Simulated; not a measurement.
**ZnNi: strain energy, fitted**

ZnNi, P4/mmm, a = 2.669 Å, c = 3.221 Å. The structure is a COD entry; whether it is the stable form wasn't checked. The program: PBEsol, PAW, 420 eV, Γ-centred 20×20×16 mesh on 2 atoms, Gaussian smearing 0.10 eV; no spin polarisation. Series: uniaxial strain along c, with a, b and atoms relaxed; x is the strain in per cent. y is the free energy over the unstrained cell, V0 = 11.468 Å³/atom.

```
x (%) y (meV/atom)
 -3.0             ?
 -2.0          1.01
 -1.0          0.26
  0.0          0.00
  1.0          0.22
  2.0          0.90
  3.0          2.07
```

Problem. Fit y = c2 x² + c3 x³ to the other rows, turn c2 into a modulus, and predict the missing energy.

Solution. Least squares on the rows shown. y = 0.2421 x² − 0.004497 x³. In eV per unit strain² c2 is 2.421; this is Young's modulus along the axis (E = ½ Y V0 ε²): 2 × 2.421 × 160.2 / (11.468) = 68 GPa. Energies this small carry numerical noise of a few hundredths of a meV. With a term in x⁴ added, the coefficient of x² becomes 0.2306, 5 % less, which shows how far this figure hangs on the form. At x = -3.0 the fit asked for gives 2.30 meV/atom. The run gave 2.19 meV/atom, so the fit is 0.11 meV/atom too high, small in itself but 5 % of the span of the series.

Wall time of the runs with 2 atoms in the input, where recorded: PBEsol single point, 11 s on one thread of Arm Neoverse V2; PBEsol cell relaxation (6 runs), 71 to 96 s each on one thread of Arm Neoverse V1. This isn't a like-for-like benchmark. The hosts were shared with other jobs. The program was a development build.
